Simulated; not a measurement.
# MoPt (P-6m2): settings compared

The runs below take MoPt through relaxation of cell and atoms, with revPBE, BLYP, r2SCAN.

All numbers are computed with an electronic-structure code; they aren't measurements. Logs are shortened: lines on timing, memory, paths and dates and some standing lists are left out, and cuts for length are marked.

### Step 1. The crystal as given

It takes space group P-6m2 (No. 187, hexagonal). The conventional cell has a = 2.821 Å, b = 2.821 Å, c = 4.527 Å, α = 90.00°, β = 90.00°, γ = 120.00°. Pt (site symmetry -6m2) has 6 Mo at 2.79 Å and 6 Pt at 2.82 Å as nearest neighbours. Mo (site symmetry -6m2) has 6 Pt at 2.79 Å and 6 Mo at 2.82 Å as nearest neighbours.

The cell comes from a database or a generator and needn't be the stable form of this composition.

### Step 2. Relaxation of cell and atoms, revPBE

input.yaml

```yaml
crystal:
  lattice:
    - [2.8214747274, 0.0, 0.0]
    - [-1.4107373637, 2.44346879, 0.0]
    - [0.0, 0.0, 4.527088]
  atoms:
    - { symbol: Pt, position: [0.3333333333, 0.6666666667, 0.5] }
    - { symbol: Mo, position: [0.6666666667, 0.3333333333, 0.0] }
hamiltonian:
  xc: revpbe
  pseudopotentials: { kind: paw }
kpoints:
  mp_grid: { grid: [11, 11, 6] }
scf:
  occupations: { method: fermi_dirac, width: 0.05 }
output:
  forces: true
  stress: true
  eigenvalues: true
relax:
  f_tol: 0.01
  max_steps: 40
  cell: { stress_tol: 0.05 }
```

Potentials or basis: built-in PAW.

The run is started by

```bash
dft run input.yaml --threads 2 --pin off --max-ram 5632MiB --backend cpu --events-out ev --progress --plain --runs-dir out
```

Standard output:

```text
Warning: RAYON_NUM_THREADS=2 ignored (pool sized by the plan → 2); use --threads N
Engine: dft, aarch64-unknown-linux-gnu
Pseudopotentials: kind: paw
Pseudopotential: Pt, paw, valence charge 18, recommended cutoff 420 eV (normal), Pt.paw
Pseudopotential: Mo, paw, valence charge 14, recommended cutoff 420 eV (normal), Mo.paw
Functional definition: revPBE
  parameter kappa = 1.245
  parameter beta = 0.06672455060314922
  exchange = pbe_x(kappa = kappa, mu = beta*pi^2/3)
  correlation = pbe_c(beta = beta)
Crystal: 2 atoms, lattice volume = 31.211 Å³
Basis set: ecut = 420 eV, 615 PW (Γ), exchange–correlation on 40×40×64 points (8 copies of the dense FFT grid, shifted against one another)
Bands: 20, of which v1, the nominal top of the filled ones, is band 16 counted from 1 (15 counted from 0)
Symmetry: 12 space group operations
Space group: P-6m2 (ITA 187), of the structure as read, at distance tolerance 3.1e-5 Å
k-points: 64 of 726 (time reversal used)
Non-local potential: Pt, projectors of the file, l = 0: 3, l = 1: 2, l = 2: 2, l = 3: 1
Non-local potential: Mo, projectors of the file, l = 0: 3, l = 1: 2, l = 2: 2, l = 3: 1
PAW form: soft (Blöchl's): semilocal exchange-correlation on the pseudo side does not see the compensation charge
PAW frozen core: Pt, regenerated for the run's functional, and the local potential with it (the file was generated under x = pbe(κ = 0.804, μ = 0.2195149727645171), c = pbe(β = 0.06672455060314922))
PAW frozen core: Mo, regenerated for the run's functional, and the local potential with it (the file was generated under x = pbe(κ = 0.804, μ = 0.2195149727645171), c = pbe(β = 0.06672455060314922))
PAW one-centre angular grid: Pt, 590 points (default); XC on 64 Gauss nodes
PAW one-centre angular grid: Mo, 590 points (default); XC on 64 Gauss nodes
Initial density: superposition of atomic densities (neutral atoms: chi_scale 0, normalization atom), corrected by the library's trained network
Initial wavefunctions: pseudopotential atomic-orbital guess
Functional: x = revpbe(κ = 1.245, μ = 0.2195149727645171), c = pbe(β = 0.06672455060314922)
SCF iter   1: F=—  HF=-17494.152476 eV  |F-HF|=—  |Δ(HF+E_count)|=         —  Δρ=9.92e-3  dr2=2.33e-2  ethr=1.77e-3  ⟨swp⟩=4.9  Hψ=5159  notcnv=0
preconditioner: auto → none  [metal: Δε(μ)=0.085 eV  Ē_g=6.153 eV  σ=0.050 eV  W_gap=0.40  n_scr=8 (ndim 8)  ℏωp=26.6 eV  f_vac=0.000  D(μ)=1.14/eV (n_scr^D=8)  sad-step TF]
SCF iter   2: F=—  HF=-17494.154679 eV  |F-HF|=—  |Δ(HF+E_count)|=   2.20e-3  Δρ=6.16e-3  dr2=1.49e-2  ethr=7.29e-5  ⟨swp⟩=1.1  Hψ=1798  notcnv=0
SCF iter   3: F=—  HF=-17494.154211 eV  |F-HF|=—  |Δ(HF+E_count)|=   4.68e-4  Δρ=5.51e-4  dr2=1.31e-4  ethr=4.66e-5  ⟨swp⟩=1.0  Hψ=1280  notcnv=0
SCF iter   4: F=—  HF=-17494.154225 eV  |F-HF|=—  |Δ(HF+E_count)|=   1.42e-5  Δρ=1.08e-4  dr2=3.10e-6  ethr=4.09e-7  ⟨swp⟩=2.1  Hψ=1713  notcnv=0
SCF iter   5: F=—  HF=-17494.154224 eV  |F-HF|=—  |Δ(HF+E_count)|=   9.49e-7  Δρ=2.72e-5  dr2=1.81e-7  ethr=9.70e-9  ⟨swp⟩=2.0  Hψ=2051  notcnv=0
[... 69 lines left out ...]
iter 7 did not close the SCF: its close was put off for the readings that it lacked (scf_convergence_deferred on its scf_iter line)
SCF iter   7: F=-17494.154844 eV  HF=-17494.154844 eV  |F-HF|=7.28e-12  |Δ(HF+E_count)|=  3.64e-12  Δρ=1.45e-9  dr2=2.39e-16  ethr=1.00e-12  ⟨swp⟩=1.0  Hψ=1280  notcnv=0
SCF iter   8: F=-17494.154844 eV  HF=-17494.154844 eV  |F-HF|=7.28e-12  |Δ(HF+E_count)|=  7.28e-12  Δρ=3.48e-10  dr2=2.83e-17  ethr=1.00e-12  ⟨swp⟩=1.9  Hψ=2939  notcnv=0
SCF 6 converged in 8 iterations: F = -17494.154844 eV  dr2 = 2.83e-17
relax step   6: F+E_penalty+E_count = -17494.15484424 eV  Δ(F+E_penalty+E_count) = -4.467e-5 eV  max|allowed force component| = 4.626e-17 eV/Å  Δτ_max = 0.0000 Å  P = -0.002 GPa  Ω = 31.304 Å³  stress off target by 2.78e-3 GPa  SCF on the basis re-selected at this cell (its energy is not comparable with the rows above)  (8 SCF iters)
basis re-selected at this cell: Δ(F+E_penalty+E_count) = -4.467e-5 eV, ΔP = -0.001 GPa vs the last step (what re-selecting the basis moved, of the pressure what is left beyond the Pulay correction that the steps carried, after the strain that the cell walked since its last selection, with what the two solves' SCF thresholds leave and, on support functions, any second-order correction that the steps lacked; it is no measure of the basis error at this ecutwfc). This SCF's stress stands 2.78e-3 GPa from its target on what of the cell is left free (relax.cell.stress_tol is 5.00e-2 GPa) and its largest allowed force component is 4.63e-17 eV/Å (relax.f_tol is 1.00e-2 eV/Å): within both
SCF converged after 8 iterations
Free energy (F): -17494.154844 eV
Harris-Foulkes:  -17494.154844 eV  (|F-HF|=7.28e-12)
Internal energy: -17494.143864 eV  (E = F + TS)
E sigma→0 (E₀):  -17494.149354 eV
Entropy (-TS):   -0.010980 eV (-5.490 meV/atom)
Fermi energy:    21.946745 eV
--- Per-component energies (eV) ---
  E_band       = -204.548668
  E_kinetic    = 1077.429793
  E_local      = -2369.398025  (includes V_loc(G=0)·N_el)
  E_nonlocal   = 339.901264
  E_hartree    = 855.120676
  E_xc         = -445.766773
  E_vxc        = -532.034767  (∫ρ·V_xc dr)
  E_paw        = -12669.221243  (= ΣΔE_a)
  E_vpaw       = -430.688536  (= ΣTr[D̂ρ^β])
  E_aug_tail   = 0.000251  (compensation charges beyond the density's cutoff)
  E_ewald      = -4282.117207
  E_core_change = -0.092601  (= ΣΔE_core)
  E_smearing   = -0.010980  (= −TS)
  E_closure    = -0.000000  (closes the sum)
  Σ components = -17494.154844   (vs F -17494.154844, Δ=0.00e0)
--- Forces (eV/Å), atoms counted from 1 ---
  atom   1  Pt    -0.00000000     0.00000000     0.00000000
  atom   2  Mo     0.00000000    -0.00000000     0.00000000
  max |Σ_I F_I| component: 1.85e-17 eV/Å
--- Stress (GPa, compression-positive) ---
       -0.001101       0.000000       0.000000
        0.000000      -0.001101       0.000000
        0.000000       0.000000      -0.002781
  P = ⅓ Tr σ = -0.0017 GPa (-0.017 kbar)
--- Band table (eV; the first three rows and the last of 64) ---
  k-point 0: bands = ["-76.9802", "-39.2401", "-31.3381", "-30.9936", "-30.9936", "-13.4092", "-12.6975", "-12.6975", "12.7693", "15.6474", "18.2244", "18.2244", "19.4655", "19.6202", "19.6202", "21.2497", "21.2497", "22.2046", "24.0293", "24.0293"]
  k-point 1: bands = ["-76.9802", "-39.2407", "-31.3362", "-30.9936", "-30.9936", "-13.4168", "-12.6977", "-12.6977", "13.0087", "15.7530", "18.1833", "18.1833", "19.2471", "19.5556", "19.5556", "21.4091", "21.4115", "21.4115", "24.0381", "24.0381"]
  k-point 2: bands = ["-76.9802", "-39.2419", "-31.3323", "-30.9936", "-30.9936", "-13.4321", "-12.6979", "-12.6979", "13.5752", "16.0655", "18.1176", "18.1176", "18.5010", "19.4110", "19.4110", "20.2494", "21.7817", "21.7817", "24.0008", "24.0008"]
  k-point 63: bands = ["-76.9611", "-39.0695", "-31.2937", "-31.2301", "-31.1728", "-13.4945", "-13.3004", "-13.2460", "16.6318", "16.7484", "17.3176", "17.5409", "18.2085", "20.0720", "20.8525", "21.5514", "22.2310", "24.1173", "27.6274", "29.3447"]
--- Relaxed structure (5 steps of the walk, 4 accepted, 1 SCFs on fresh bases) ---
  F+E_penalty+E_count = -17494.15484424 eV   max|allowed force component| = 4.626e-17 eV/Å   (the final SCF, on the basis selected at the relaxed cell)
  cell:  # Å, volume = 31.3036 Å³
    - [2.8201804828870394, -4.602404121984483e-34, 0.0]
    - [-1.4100902414435197, 2.442347941437241, 0.0]
    - [0.0, 0.0, 4.544743972367708]
  atoms:
    - { symbol: Pt, position: [0.33333333333333337, 0.6666666666666667, 0.5] }
    - { symbol: Mo, position: [0.6666666666666667, 0.33333333333333326, 0.0] }
```

Wall time 11 s (2 threads of Arm Neoverse V2, shared host); peak memory 0.35 GiB.

Results:

```yaml
Free_energy: -17494.1548 eV
Relaxed_volume: 15.65 Å³/atom
Relaxed_cell: a = 2.820 Å, b = 2.820 Å, c = 4.545 Å, α = 90.00°, β = 90.00°, γ = 120.00°
Space_group_after_relaxing_to_0.05_Å: P-6m2 (No. 187)
Energy_gained_by_relaxing: 0.3 meV/atom
Ionic_steps: 5
Pressure_after_relaxing: 0.0 GPa
Band_gap_on_the_k_mesh: none (metal or under the smearing width)
```

Step by step:
```csv
step,energy change (eV),largest force (eV/Å),volume (Å³)
1,0.0000,0.0000,31.21
2,-0.0006,0.0000,31.29
3,-0.0006,0.0000,31.32
4,-0.0006,0.0000,31.30
5,-0.0006,0.0000,31.30
```

Final structure:
```cif
data_structure
_symmetry_space_group_name_H-M 'P 1'
_symmetry_Int_Tables_number 1
_cell_length_a 2.8202
_cell_length_b 2.8202
_cell_length_c 4.5447
_cell_angle_alpha 90.000
_cell_angle_beta 90.000
_cell_angle_gamma 120.000
_cell_volume 31.30
loop_
_atom_site_label
_atom_site_type_symbol
_atom_site_fract_x
_atom_site_fract_y
_atom_site_fract_z
_atom_site_occupancy
Pt1 Pt 0.33333 0.66667 0.50000 1
Mo1 Mo 0.66667 0.33333 0.00000 1
```

Levels at points of the mesh, in eV from the Fermi level:
| k point | band 14 | band 15 | band 16 | band 17 | band 18 | band 19 |
| --- | --- | --- | --- | --- | --- | --- |
| (0.00, 0.00, 0.00) | -2.33 | -2.33 | -0.70 | -0.70 | 0.26 | 2.08 |
| (0.00, 0.00, -0.50) | -2.61 | -2.61 | -2.08 | 0.05 | 0.05 | 2.00 |

Caveat: the plane-wave basis is chosen anew once the cell has moved, so the energies of steps on either side of that aren't comparable; the PAW data sets come from PBE, with cores solved anew for the run's functional, which leaves a small shift of forces and pressure. Spin-orbit coupling is left out, which matters for the levels of Pt.

### Step 3. Relaxation of cell and atoms, BLYP

Changes to input.yaml since step 2:

```diff
@@ -9,3 +9,3 @@
 hamiltonian:
-  xc: revpbe
+  xc: blyp
   pseudopotentials: { kind: paw }
```

Potentials or basis: built-in PAW.

The run is started by

```bash
dft run input.yaml --threads 2 --pin off --max-ram 5632MiB --backend cpu --events-out ev --progress --plain --runs-dir out
```

Standard output:

```text
Warning: RAYON_NUM_THREADS=2 ignored (pool sized by the plan → 2); use --threads N
[... 4 set-up lines as earlier in the session ...]
Functional definition: BLYP
  parameter beta = 0.0042
  parameter a = 0.04918
  parameter b = 0.132
  parameter c = 0.2533
[... 120 lines left out ...]
  Σ components = -17518.446804   (vs F -17518.446804, Δ=0.00e0)
--- Forces (eV/Å), atoms counted from 1 ---
  atom   1  Pt     0.00000000     0.00000000     0.00000000
  atom   2  Mo    -0.00000000    -0.00000000     0.00000000
  max |Σ_I F_I| component: 2.31e-18 eV/Å
--- Stress (GPa, compression-positive) ---
        0.000609      -0.000000      -0.000000
       -0.000000       0.000609       0.000000
       -0.000000       0.000000       0.003058
  P = ⅓ Tr σ = 0.0014 GPa (0.014 kbar)
--- Band table (eV; the first three rows and the last of 64) ---
  k-point 0: bands = ["-77.4146", "-39.8397", "-31.7258", "-31.3989", "-31.3989", "-13.9937", "-13.3563", "-13.3563", "12.6544", "15.4102", "17.8470", "17.8470", "19.0175", "19.1191", "19.1191", "20.6973", "20.6973", "21.9315", "23.3101", "23.3101"]
  k-point 1: bands = ["-77.4146", "-39.8401", "-31.7244", "-31.3989", "-31.3989", "-13.9998", "-13.3565", "-13.3565", "12.8866", "15.5099", "17.8073", "17.8073", "18.8150", "19.0617", "19.0617", "20.8467", "20.8467", "21.0959", "23.3145", "23.3145"]
  k-point 2: bands = ["-77.4146", "-39.8410", "-31.7215", "-31.3989", "-31.3989", "-14.0119", "-13.3567", "-13.3567", "13.4386", "15.8074", "17.7443", "17.7443", "18.1192", "18.9298", "18.9298", "19.8898", "21.1903", "21.1903", "23.2731", "23.2731"]
  k-point 63: bands = ["-77.3992", "-39.6958", "-31.6886", "-31.6018", "-31.5528", "-14.0531", "-13.8834", "-13.8541", "16.3626", "16.4693", "17.0533", "17.2333", "17.9186", "19.6408", "20.3666", "21.0156", "21.6078", "23.3900", "26.9563", "28.3506"]
--- Relaxed structure (5 steps of the walk, 4 accepted, 1 SCFs on fresh bases) ---
  F+E_penalty+E_count = -17518.44680395 eV   max|allowed force component| = 7.401e-17 eV/Å   (the final SCF, on the basis selected at the relaxed cell)
  cell:  # Å, volume = 32.5254 Å³
    - [2.858687021519086, 0.0, 0.0]
    - [-1.429343510759543, 2.4756955821044, 0.0]
    - [0.0, 0.0, 4.595770236716554]
  atoms:
    - { symbol: Pt, position: [0.33333333333333326, 0.6666666666666665, 0.5] }
    - { symbol: Mo, position: [0.6666666666666666, 0.3333333333333332, 0.0] }
```

Wall time 11 s (2 threads of Arm Neoverse V2, shared host); peak memory 0.35 GiB.

Results:

```
Free energy                            : -17518.4468 eV
Relaxed volume                         : 16.26 Å³/atom
Relaxed cell                           : a = 2.859 Å, b = 2.859 Å, c = 4.596 Å, α = 90.00°, β = 90.00°, γ = 120.00°
Space group after relaxing (to 0.05 Å) : P-6m2 (No. 187)
Energy gained by relaxing              : 20.7 meV/atom
Ionic steps                            : 5
Pressure after relaxing                : 0.0 GPa
Band gap on the k mesh                 : none (metal or under the smearing width)
```

The path:
```
step  energy change (eV)  largest force (eV/Å)  volume (Å³)
   1              0.0000                0.0000        31.21
   2             -0.0398                0.0000        32.75
   3             -0.0410                0.0000        32.54
   4             -0.0410                0.0000        32.53
   5             -0.0414                0.0000        32.53
```

Final structure:
```
Pt Mo
1.0
     2.85869    0.00000    0.00000
    -1.42934    2.47570    0.00000
     0.00000    0.00000    4.59577
Pt Mo
1 1
Direct
  0.33333 0.66667 0.50000
  0.66667 0.33333 0.00000
```

Caveat: the plane-wave basis is chosen anew once the cell has moved, so the energies of steps on either side of that aren't comparable; the PAW data sets come from PBE, with cores solved anew for the run's functional, which leaves a small shift of forces and pressure. The run has no spin-orbit coupling, so splittings on Pt are missing.

### Step 4. Relaxation of cell and atoms, r2SCAN

Changes to input.yaml since step 3:

```diff
@@ -9,3 +9,3 @@
 hamiltonian:
-  xc: blyp
+  xc: r2scan
   pseudopotentials: { kind: paw }
```

The run is started by

```bash
dft run input.yaml --threads 2 --pin off --max-ram 5632MiB --backend cpu --events-out ev --progress --plain --runs-dir out
```

Run time: 27 s. Hardware: 2 threads of Arm Neoverse V2, shared host; peak memory 0.45 GiB.

It converged, with:

```
Free energy                            : -17504.7007 eV
Relaxed volume                         : 15.23 Å³/atom
Relaxed cell                           : a = 2.792 Å, b = 2.792 Å, c = 4.510 Å, α = 90.00°, β = 90.00°, γ = 120.00°
Space group after relaxing (to 0.05 Å) : P-6m2 (No. 187)
Energy gained by relaxing              : 8.3 meV/atom
Ionic steps                            : 5
Pressure after relaxing                : 0.0 GPa
Band gap on the k mesh                 : none (metal or under the smearing width)
```

The path:
```tsv
step	energy change (eV)	largest force (eV/Å)	volume (Å³)
1	0.0000	0.0000	31.21
2	-0.0167	0.0000	30.53
3	-0.0170	0.0000	30.45
4	-0.0170	0.0000	30.45
5	-0.0166	0.0000	30.45
```

Final structure:
```
CELL_PARAMETERS angstrom
2.79209 0.00000 0.00000
-1.39604 2.41802 0.00000
0.00000 0.00000 4.51047
ATOMIC_POSITIONS crystal
Pt 0.33333 0.66667 0.50000
Mo 0.66667 0.33333 0.00000
```

Levels at points of the mesh, in eV from the Fermi level:
| k point | band 13 | band 14 | band 15 | band 16 | band 17 | band 18 | band 19 | band 20 |
| --- | --- | --- | --- | --- | --- | --- | --- | --- |
| (0.00, 0.00, 0.00) | -2.73 | -2.53 | -2.53 | -0.77 | -0.77 | 0.22 | 2.32 | 2.32 |
| (0.00, 0.00, -0.50) | -4.18 | -2.84 | -2.84 | -2.25 | 0.04 | 0.04 | 2.23 | 2.23 |

Caveat: the plane-wave basis is chosen anew once the cell has moved, so the energies of steps on either side of that aren't comparable; the PAW data sets come from PBE, with cores solved anew for the run's functional, which leaves a small shift of forces and pressure. Spin-orbit coupling is left out, which matters for the levels of Pt.

### Step 5. The runs side by side

| level | cutoff (eV) | gap on the mesh (eV) | pressure (GPa) | relaxed volume (Å³/atom) |
| --- | --- | --- | --- | --- |
| revPBE | 420 | none | 0.0 | 15.65 |
| BLYP | 420 | none | 0.0 | 16.26 |
| r2SCAN | 500 | none | 0.0 | 15.23 |

Alike in all rows: task relaxation of cell and atoms; potentials or basis built-in PAW; no spin polarisation; cell relaxed; k mesh 11 × 11 × 6; smearing fermi-dirac 0.05 eV.

Caveats: the plane-wave basis is chosen anew once the cell has moved, so the energies of steps on either side of that aren't comparable; the PAW data sets come from PBE, with cores solved anew for the run's functional, which leaves a small shift of forces and pressure.

Absolute energies hang on the potentials; compare differences alone.
